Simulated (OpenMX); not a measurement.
# NbIn2S2 in OpenMX: reference runs

Aim: a first look at NbIn2S2 with PBE, on the cell as given.

Program: OpenMX 3.8.5. These are calculated values, not measurements. Logs are shortened: lines on timing, memory, paths and dates and some standing lists are left out, and cuts for length are marked.

## (1) The cell of the first run

The cell holds a slab with vacuum, 5 atoms: a = 3.339 Å, b = 3.339 Å, c = 23.746 Å, α = 90.00°, β = 90.00°, γ = 120.00°.

## (2) Single point, PBE (the (0 0 1) slab of NbInS2, cut from the database cell, not relaxed)

Input file NbIn2S2.dat:

```
System.CurrrentDirectory             ./
System.Name                          NbIn2S2
DATA.PATH                            ./DFT_DATA13
level.of.stdout                      1
level.of.fileout                     1
Species.Number                       4
<Definition.of.Atomic.Species
  In  In7.0-s3p2d2           In_PBE13
  S   S7.0-s2p2d1f1          S_PBE13
  Nb  Nb7.0-s3p2d2           Nb_PBE13
  E   H7.0-s2p1              E
Definition.of.Atomic.Species>

Atoms.Number                         7
Atoms.SpeciesAndCoordinates.Unit     FRAC
<Atoms.SpeciesAndCoordinates
    1  In    0.3333333300    0.6666666600    0.3158478885   6.500  6.500
    2  S     0.3333333300    0.6666666600    0.4340932557   3.000  3.000
    3  Nb    0.6666666700    0.3333333400    0.5000000000   6.500  6.500
    4  S     0.3333333300    0.6666666600    0.5659067443   3.000  3.000
    5  In    0.3333333300    0.6666666600    0.6841521115   6.500  6.500
    6  E     0.3333333300    0.6666666600    0.7768008254   0.000  0.000
    7  E     0.3333333300    0.6666666600    0.2231991746   0.000  0.000
Atoms.SpeciesAndCoordinates>

Atoms.UnitVectors.Unit               Ang
<Atoms.UnitVectors
     3.3388606147    0.0000000000    0.0000000000
    -1.6694303074    2.8915381120    0.0000000000
     0.0000000000    0.0000000000   23.7456075300
Atoms.UnitVectors>

scf.XcType                           GGA-PBE
scf.SpinPolarization                 off
scf.ElectronicTemperature            580.226
scf.energycutoff                     500.0
scf.maxIter                          100
scf.EigenvalueSolver                 band
scf.Kgrid                            9 9 1
scf.Mixing.Type                      rmm-diisk
scf.Init.Mixing.Weight               0.05
scf.Min.Mixing.Weight                0.001
scf.Max.Mixing.Weight                0.3
scf.Mixing.History                   25
scf.Mixing.StartPulay                8
scf.criterion                        1.0e-8
MD.Type                              nomd
```

Potentials or basis: OpenMX 2013 PBE set, In7.0-s3p2d2, S7.0-s2p2d1f1, Nb7.0-s3p2d2, grid cutoff 500 Ry.

Started as:

```console
openmx NbIn2S2.dat -nt 1 > NbIn2S2.std
```

NbIn2S2.out:

```text
Required cutoff energy (Ryd) for 3D-grids = 500.0000
      Used cutoff energy (Ryd) for 3D-grids = 528.8886, 528.8886, 501.9211
  Num. of grids of a-, b-, and c-axes = 40, 40, 320

  Num.Grid1.    40
  Num.Grid2.    40
  Num.Grid3.   320

  Cell_Volume =   1547.059449744690 (Bohr^3)
  GridVol     =      0.003021600488 (Bohr^3)
  Cell vectors (bohr) of the grid cell (gtv)
    gtv_a =  0.157738291896,  0.000000000000,  0.000000000000
    gtv_b = -0.078869145950,  0.136605367930,  0.000000000000
    gtv_c =  0.000000000000,  0.000000000000,  0.140227161450
    |gtv_a| =  0.157738291896
    |gtv_b| =  0.157738291896
    |gtv_c| =  0.140227161450

***********************************************************

***********************************************************
                  SCF history at MD= 1
***********************************************************

   SCF=   1  NormRD=  1.000000000000  Uele= -34.190662523140
   SCF=   2  NormRD=  1.906708957700  Uele= -33.605828269669
   SCF=   3  NormRD=  1.882724622733  Uele= -33.604746050356
   SCF=   4  NormRD=  1.201216010576  Uele= -33.575982558254
   SCF=   5  NormRD=  0.686390300892  Uele= -33.542598566037
   SCF=   6  NormRD=  0.402852751758  Uele= -33.548827363271
   SCF=   7  NormRD=  0.273856836469  Uele= -33.571634991638
   SCF=   8  NormRD=  0.196687804855  Uele= -33.582949054393
   SCF=   9  NormRD=  0.203753198591  Uele= -33.554002769327
   SCF=  10  NormRD=  0.207045011252  Uele= -33.423494454653
   SCF=  11  NormRD=  0.020684455219  Uele= -33.445769616834
   SCF=  12  NormRD=  0.009304071352  Uele= -33.445716655599
   SCF=  13  NormRD=  0.002433313918  Uele= -33.428990648267
   SCF=  14  NormRD=  0.000418842937  Uele= -33.428077191110
   SCF=  15  NormRD=  0.000096298841  Uele= -33.428245162993
   SCF=  16  NormRD=  0.000092388327  Uele= -33.428215175525
   SCF=  17  NormRD=  0.000115667121  Uele= -33.428214626211
   SCF=  18  NormRD=  0.000001145660  Uele= -33.428210473438
   SCF=  19  NormRD=  0.000000314837  Uele= -33.428210902244
   SCF=  20  NormRD=  0.000000048223  Uele= -33.428210919810
   SCF=  21  NormRD=  0.000000007804  Uele= -33.428210893895
   SCF=  22  NormRD=  0.000000006485  Uele= -33.428210893497

***********************************************************
        Total energy (Hartree) at MD = 1
***********************************************************

  Uele.        -33.428210893497

  Ukin.        115.484706071491
  UH0.       -1860.681335489309
  UH1.           0.017672892377
  Una.        -110.388432510146
  Unl.          -3.728105981206
  Uxc0.        -15.942559425287
  Uxc1.        -15.942559425287
  Ucore.      1696.501207892690
  Uhub.          0.000000000000
  Ucs.           0.000000000000
  Uzs.           0.000000000000
  Uzo.           0.000000000000
  Uef.           0.000000000000
  UvdW           0.000000000000
  Utot.       -194.679405974676

  Note:
[... 19 lines left out ...]
  (see also PRB 72, 045121(2005) for the energy contributions)

  Chemical potential (Hartree)      -0.146703002487

***********************************************************
           Eigenvalues (Hartree) of SCF KS-eq.
***********************************************************

   Chemical Potential (Hatree) =  -0.14670300248700
   Number of States            =  51.00000000000002
   Eigenvalues
              Up-spin           Down-spin

   kloop=0
   k1=  -0.44444 k2=  -0.44445 k3=   0.00000

    1   -2.17088440193618  -2.17088440193618
    2   -1.30475618971391  -1.30475618971391
    3   -1.29566989157006  -1.29566989157006
    4   -1.29446260856636  -1.29446260856636
    5   -0.68665515301886  -0.68665515301886
    6   -0.68665037253809  -0.68665037253809
[... 63 lines left out ...]
   32   -0.02409643020204  -0.02409643020204
[... 65 lines left out ...]
  s           0    0.846558273  0.846558273   1.693116545   0.000000000
   sum over m      0.846558273  0.846558273   1.693116545   0.000000000
  s           1    0.001201985  0.001201985   0.002403970   0.000000000
   sum over m      0.001201985  0.001201985   0.002403970   0.000000000
  s           2   -0.000183009 -0.000183009  -0.000366018   0.000000000
   sum over m     -0.000183009 -0.000183009  -0.000366018   0.000000000
   sum over m+mul  0.847577249  0.847577249   1.695154498   0.000000000
  px          0    0.225259051  0.225259051   0.450518103   0.000000000
  py          0    0.225453278  0.225453278   0.450906555   0.000000000
  pz          0    0.150376283  0.150376283   0.300752567   0.000000000
   sum over m      0.601088612  0.601088612   1.202177225   0.000000000
  px          1   -0.017705599 -0.017705599  -0.035411199   0.000000000
  py          1   -0.017756901 -0.017756901  -0.035513802   0.000000000
  pz          1   -0.006977881 -0.006977881  -0.013955762   0.000000000
[... 24 lines left out ...]
  py          0    0.709638779  0.709638779   1.419277558   0.000000000
  pz          0    0.692478011  0.692478011   1.384956023   0.000000000
   sum over m      2.111716898  2.111716898   4.223433797   0.000000000
  px          1    0.005931765  0.005931765   0.011863530   0.000000000
  py          1    0.005921697  0.005921697   0.011843393   0.000000000
  pz          1    0.001872902  0.001872902   0.003745804   0.000000000
   sum over m      0.013726364  0.013726364   0.027452728   0.000000000
   sum over m+mul  2.125443262  2.125443262   4.250886524   0.000000000
  d3z^2-r^2   0    0.029157846  0.029157846   0.058315692   0.000000000
  dx^2-y^2    0    0.018968572  0.018968572   0.037937145   0.000000000
  dxy         0    0.018971521  0.018971521   0.037943042   0.000000000
  dxz         0    0.017469063  0.017469063   0.034938127   0.000000000
  dyz         0    0.017461554  0.017461554   0.034923108   0.000000000
   sum over m      0.102028557  0.102028557   0.204057114   0.000000000
   sum over m+mul  0.102028557  0.102028557   0.204057114   0.000000000
  f5z^2-3r^2  0    0.004238485  0.004238485   0.008476970   0.000000000
  f5xz^2-xr^2 0    0.000877569  0.000877569   0.001755139   0.000000000
  f5yz^2-yr^2 0    0.000867981  0.000867981   0.001735962   0.000000000
  fzx^2-zy^2  0   -0.001951297 -0.001951297  -0.003902595   0.000000000
  fxyz        0   -0.001955135 -0.001955135  -0.003910271   0.000000000
  fx^3-3*xy^2 0   -0.006426208 -0.006426208  -0.012852416   0.000000000
  f3yx^2-y^3  0   -0.002808361 -0.002808361  -0.005616721   0.000000000
   sum over m     -0.007156966 -0.007156966  -0.014313933   0.000000000
   sum over m+mul -0.007156966 -0.007156966  -0.014313933   0.000000000

    3   Nb          Up spin      Down spin     Sum           Diff
            multiple
  s           0    1.002749617  1.002749617   2.005499233   0.000000000
   sum over m      1.002749617  1.002749617   2.005499233   0.000000000
  s           1    0.165085547  0.165085547   0.330171094   0.000000000
   sum over m      0.165085547  0.165085547   0.330171094   0.000000000
  s           2    0.013549612  0.013549612   0.027099223   0.000000000
   sum over m      0.013549612  0.013549612   0.027099223   0.000000000
   sum over m+mul  1.181384775  1.181384775   2.362769551   0.000000000
  px          0    0.989533427  0.989533427   1.979066853   0.000000000
  py          0    0.989517306  0.989517306   1.979034612   0.000000000
  pz          0    0.989644426  0.989644426   1.979288853   0.000000000
   sum over m      2.968695159  2.968695159   5.937390317   0.000000000
  px          1    0.099808129  0.099808129   0.199616258   0.000000000
[... 26 lines left out ...]
  py          0    0.709638779  0.709638779   1.419277557   0.000000000
  pz          0    0.692478011  0.692478011   1.384956022   0.000000000
   sum over m      2.111716897  2.111716897   4.223433795   0.000000000
  px          1    0.005931765  0.005931765   0.011863530   0.000000000
  py          1    0.005921697  0.005921697   0.011843393   0.000000000
  pz          1    0.001872902  0.001872902   0.003745804   0.000000000
   sum over m      0.013726364  0.013726364   0.027452728   0.000000000
   sum over m+mul  2.125443261  2.125443261   4.250886522   0.000000000
  d3z^2-r^2   0    0.029157846  0.029157846   0.058315692   0.000000000
  dx^2-y^2    0    0.018968572  0.018968572   0.037937145   0.000000000
  dxy         0    0.018971521  0.018971521   0.037943042   0.000000000
  dxz         0    0.017469063  0.017469063   0.034938127   0.000000000
  dyz         0    0.017461554  0.017461554   0.034923108   0.000000000
   sum over m      0.102028557  0.102028557   0.204057114   0.000000000
   sum over m+mul  0.102028557  0.102028557   0.204057114   0.000000000
  f5z^2-3r^2  0    0.004238485  0.004238485   0.008476970   0.000000000
  f5xz^2-xr^2 0    0.000877569  0.000877569   0.001755139   0.000000000
  f5yz^2-yr^2 0    0.000867981  0.000867981   0.001735962   0.000000000
  fzx^2-zy^2  0   -0.001951298 -0.001951298  -0.003902595   0.000000000
  fxyz        0   -0.001955135 -0.001955135  -0.003910271   0.000000000
  fx^3-3*xy^2 0   -0.006426208 -0.006426208  -0.012852416   0.000000000
  f3yx^2-y^3  0   -0.002808361 -0.002808361  -0.005616721   0.000000000
   sum over m     -0.007156966 -0.007156966  -0.014313933   0.000000000
   sum over m+mul -0.007156966 -0.007156966  -0.014313933   0.000000000

    5   In          Up spin      Down spin     Sum           Diff
            multiple
  s           0    0.846558273  0.846558273   1.693116545   0.000000000
   sum over m      0.846558273  0.846558273   1.693116545   0.000000000
  s           1    0.001201985  0.001201985   0.002403970   0.000000000
   sum over m      0.001201985  0.001201985   0.002403970   0.000000000
  s           2   -0.000183009 -0.000183009  -0.000366018   0.000000000
   sum over m     -0.000183009 -0.000183009  -0.000366018   0.000000000
   sum over m+mul  0.847577249  0.847577249   1.695154498   0.000000000
  px          0    0.225259051  0.225259051   0.450518103   0.000000000
  py          0    0.225453278  0.225453278   0.450906555   0.000000000
  pz          0    0.150376284  0.150376284   0.300752567   0.000000000
   sum over m      0.601088613  0.601088613   1.202177226   0.000000000
  px          1   -0.017705599 -0.017705599  -0.035411199   0.000000000
[... 31 lines left out ...]
    7    E          Up spin      Down spin     Sum           Diff
            multiple
  s           0    0.006981120  0.006981120   0.013962240   0.000000000
   sum over m      0.006981120  0.006981120   0.013962240   0.000000000
  s           1    0.003992578  0.003992578   0.007985155   0.000000000
   sum over m      0.003992578  0.003992578   0.007985155   0.000000000
   sum over m+mul  0.010973698  0.010973698   0.021947396   0.000000000
  px          0    0.003863420  0.003863420   0.007726839   0.000000000
  py          0    0.003867594  0.003867594   0.007735187   0.000000000
  pz          0   -0.006022258 -0.006022258  -0.012044516   0.000000000
   sum over m      0.001708755  0.001708755   0.003417510   0.000000000
   sum over m+mul  0.001708755  0.001708755   0.003417510   0.000000000

***********************************************************
       xyz-coordinates (Ang) and forces (Hartree/Bohr)
***********************************************************

<coordinates.forces
  7
    1    In    -0.00000   1.92769   7.50000   0.000010541843 -0.000006160852  0.001851156495
    2     S    -0.00000   1.92769  10.30781  -0.000020979550  0.000156845059 -0.006671163353
    3    Nb     1.66943   0.96385  11.87280   0.000041403860 -0.000313227059  0.000000000115
    4     S    -0.00000   1.92769  13.43780  -0.000020979550  0.000156845059  0.006671163418
    5    In    -0.00000   1.92769  16.24561   0.000010541843 -0.000006160852 -0.001851156791
    6     E    -0.00000   1.92769  18.44561   0.000000145986 -0.000000083457  0.000247215788
    7     E    -0.00000   1.92769   5.30000   0.000000145986 -0.000000083457 -0.000247215787
coordinates.forces>

***********************************************************
       Fractional coordinates of the final structure
***********************************************************

     1     In     0.33333333000000   0.66666666000000   0.31584788850000
     2      S     0.33333333000000   0.66666666000000   0.43409325570000
     3     Nb     0.66666667000000   0.33333334000000   0.50000000000000
     4      S     0.33333333000000   0.66666666000000   0.56590674430000
     5     In     0.33333333000000   0.66666666000000   0.68415211150000
     6      E     0.33333333000000   0.66666666000000   0.77680082540000
     7      E     0.33333333000000   0.66666666000000   0.22319917460000
```

It took 3.9 min on 1 thread of Arm Neoverse V1, shared host; peak memory 2 GiB.

Results:

* Free energy: -5297.5117 eV
* Largest force: 0.343 eV/Å
* Band gap on the k mesh: none (metal or under the smearing width)
* Mulliken charges: In +0.09; S -0.27; Nb +0.41 e
* Work function: 3.42 eV

Forces on the atoms (eV/Å):
```
In   0.001  0.000  0.095
S   -0.001  0.008 -0.343
Nb   0.002 -0.016  0.000
S   -0.001  0.008  0.343
In   0.001  0.000 -0.095
```

Levels at points of the mesh, in eV from the Fermi level:
```csv
k point,band 22,band 23,band 24,band 25,band 26,band 27,band 28,band 29
"(0.00, 0.00, 0.00)",-2.83,-1.83,-1.83,-0.77,1.30,1.65,2.46,2.46
```

Caveat: Mulliken charges move with the basis; the basis of atomic orbitals isn't converged, which shifts pressures, moduli and gaps.
